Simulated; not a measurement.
Li2S: the effect of functional

The system is Li2S.

```
S Li
1.0
     0.00000    2.88193    2.88193
     2.88193    0.00000    2.88193
     2.88193    2.88193    0.00000
S Li
1 2
Direct
  0.00000 0.00000 0.00000
  0.75000 0.75000 0.75000
  0.25000 0.25000 0.25000
```

The cell isn't the ideal one: volume scaled by 1.04.

Alike in all runs:

* Program: an electronic-structure code
* Task: single point
* Potentials or basis: all-electron LAPW, scalar-relativistic
* Cutoff: 148 eV (chosen from the basis error)
* Basis error allowed: 0.002 eV/atom
* k mesh: 8 × 8 × 8
* Occupations: fermi-dirac, width 0.05 eV
* Spin: no spin polarisation

```csv
functional,gap on the mesh (eV),pressure (GPa)
LDA,3.19,-3.9
PBEsol,?,?
r2SCAN,3.90,-1.5
```

Task: What does the run with functional PBEsol give?

Result: gap on the mesh 3.24 eV; pressure -2.2 GPa.

A k mesh can miss the band edges.

Wall times with 3 atoms in the input: PBEsol single point, 1.2 s; LDA single point, 1.3 s; r2SCAN single point, 1.4 s. They ran on 2 threads of AMD EPYC 7R13 (Zen 3). This isn't a like-for-like benchmark. The hosts were shared, so the times are rough. The program was a development build.
